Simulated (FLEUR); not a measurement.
Crystal: CrSBr.

```
CELL_PARAMETERS angstrom
3.54046 0.00000 0.00000
0.00000 4.75547 0.00000
0.00000 0.00000 8.39404
ATOMIC_POSITIONS crystal
Br 0.50000 0.50000 0.33404
Br 0.00000 0.00000 0.66596
Cr 0.00000 0.50000 0.12126
Cr 0.50000 0.00000 0.87874
S 0.00000 0.00000 0.07050
S 0.50000 0.50000 0.92950
```

The cell is a database's computed one.

Base run:

| Property | Result |
| --- | --- |
| Program | FLEUR MaX-R8.1 (later development tree) |
| Functional | LDA |
| Potentials or basis | all-electron |
| Basis | FLAPW |
| Kmax | 5 1/bohr |
| k mesh | 8 × 6 × 3 |
| Occupations | fermi-dirac, width 0.05 eV |
| Spin | collinear spin, ferromagnetic start |
| Starting moments | [0.0, 0.0, 3.001, 3.001, 0.0, 0.0] μB |

Its results: band gap on the k mesh 0.16 eV, direct; net moment 6.00 μB per cell; site moments Br +0.02; Cr +2.80; S -0.09 μB.

Question: The run is repeated on the same cell with these changes: functional from LDA to r2SCAN. What comes out?

Answer: Band gap on the k mesh 0.98 eV, indirect (least direct gap 0.98 eV); net moment 6.00 μB per cell; site moments Br -0.00; Cr +2.90; S -0.11 μB.

r2SCAN gives the wider gap, since meta-GGAs in the generalised Kohn-Sham scheme recover part of the derivative discontinuity.

Caveats: only a ferromagnetic start was run, and an antiferromagnetic order may lie lower in energy; the meta-GGA is that of a development version, with a GGA for the radial functions and cores and without core tails (some runs).

Not every run made on this cell is shown here.

Wall times with 6 atoms in the input: LDA band structure, 29 min on 4 MPI ranks of Arm Neoverse V2; r2SCAN band structure, 49 min on 4 MPI ranks of Intel Xeon Platinum 8375C (Ice Lake). Launch command: `inpgen -f crystal.txt -profile fastHighL; mpirun -n 4 fleur_MPI -pe_per_kpt 1; mpirun -n 4 fleur_MPI -pe_per_kpt 1 (bands)`. Each time covers all that its run computed. The hosts were shared with other jobs, which can slow a run.
